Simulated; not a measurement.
Set up this calculation, as the native input.

| Property | Result |
| --- | --- |
| Task | relaxation of cell and atoms |
| Functional | BLYP |
| Dispersion | D3(BJ) |
| Potentials or basis | built-in PAW |
| Cutoff | 420 eV (not typed: the program's choice for these potentials) |
| k mesh | 11 × 11 × 11 |
| Occupations | fermi-dirac, width 0.05 eV |
| Spin | no spin polarisation |

CuO:

```
CELL_PARAMETERS angstrom
0.00000 2.11656 2.11656
2.11656 0.00000 2.11656
2.11656 2.11656 0.00000
ATOMIC_POSITIONS crystal
Cu 0.02950 0.02810 0.90803
O 0.47050 0.47190 0.59197
```

The cell comes from a database or a generator and needn't be the stable form of this composition.

One way to write it, as run:

input.yaml

```yaml
crystal:
  lattice:
    - [0.0, 2.11656, 2.11656]
    - [2.11656, 0.0, 2.11656]
    - [2.11656, 2.11656, 0.0]
  atoms:
    - { symbol: Cu, position: [0.02949772, 0.02810087, 0.90802599] }
    - { symbol: O, position: [0.47050228, 0.47189913, 0.59197401] }
hamiltonian:
  xc: blyp
  pseudopotentials: { kind: paw }
  dispersion: d3bj
kpoints:
  mp_grid: { grid: [11, 11, 11] }
scf:
  occupations: { method: fermi_dirac, width: 0.05 }
output:
  forces: true
  stress: true
  eigenvalues: true
  write_density: true
  write_potential: true
  elf: true
  volumetric_format: npy
relax:
  f_tol: 0.01
  max_steps: 40
  cell: { stress_tol: 0.05 }
```

Potentials or basis: built-in PAW.

Launch:

```sh
$ dft run input.yaml --threads 2 --pin off --max-ram 5632MiB --backend cpu --events-out ev --progress --plain --runs-dir out
```

It gave:

```
Relaxed volume                         : 9.38 Å³/atom
Relaxed cell                           : a = 2.982 Å, b = 2.982 Å, c = 2.982 Å, α = 60.00°, β = 60.00°, γ = 60.00°
Space group after relaxing (to 0.05 Å) : Fm-3m (No. 225)
Energy gained by relaxing              : 210.1 meV/atom
Ionic steps                            : 9
Pressure after relaxing                : 0.0 GPa
Band gap on the k mesh                 : none (metal or under the smearing width)
```

Caveat: the plane-wave basis is chosen anew once the cell has moved, so the energies of steps on either side of that aren't comparable; the pressure holds a Pulay correction of +1.0 GPa for the finite cutoff; an odd number of electrons without spin polarisation forces a metal; a magnetic or distorted state may lie lower; the run has no spin polarisation; semilocal functionals often make such compounds metallic where correlation or magnetic order opens a gap, which also shifts bond lengths; pairwise dispersion overbinds metals, which lowers pressure and volume; the PAW data sets come from PBE, with cores solved anew for the run's functional, which leaves a small shift of forces and pressure.

Run time: 2.1 min on 2 threads of Arm Neoverse V1, with other jobs on the host, peak memory 0.56 GiB.
